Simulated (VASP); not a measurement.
YS:

```
CELL_PARAMETERS angstrom
0.00000 2.76250 2.76250
2.76250 0.00000 2.76250
2.76250 2.76250 0.00000
ATOMIC_POSITIONS crystal
Y 0.50000 0.50000 0.50000
S 0.00000 0.00000 0.00000
```

The cell comes from a database or a generator and needn't be the stable form of this composition.

Base run:

| Item | Value |
| --- | --- |
| Program | VASP 6.6.1 |
| Functional | LDA |
| Potentials or basis | VASP PAW LDA potentials, release 64 (Y_sv, S) |
| Cutoff | 520 eV |
| k mesh | 10 × 10 × 10 |
| Occupations | fermi-dirac, width 0.03 eV |
| Spin | no spin polarisation |

Its results: band gap on the k mesh none (metal or under the smearing width); pressure -5.7 GPa.

Q: The run is repeated on the same cell with these changes: functional from LDA to PBE; potentials or basis from VASP PAW LDA potentials, release 64 (Y_sv, S) to VASP PAW PBE potentials, release 64 (Y_sv, S). What comes out?

A: Band gap on the k mesh none (metal or under the smearing width); pressure 0.1 GPa.

Wall times with 2 atoms in the input: LDA single point, 26 s; PBE single point, 30 s. They ran on one MPI rank of Intel Xeon Platinum 8375C (Ice Lake). Launch command: `mpirun -np 1 vasp_std > vasp.out`. The times give a sense of scale, and aren't a controlled comparison. The hosts were shared with other jobs.
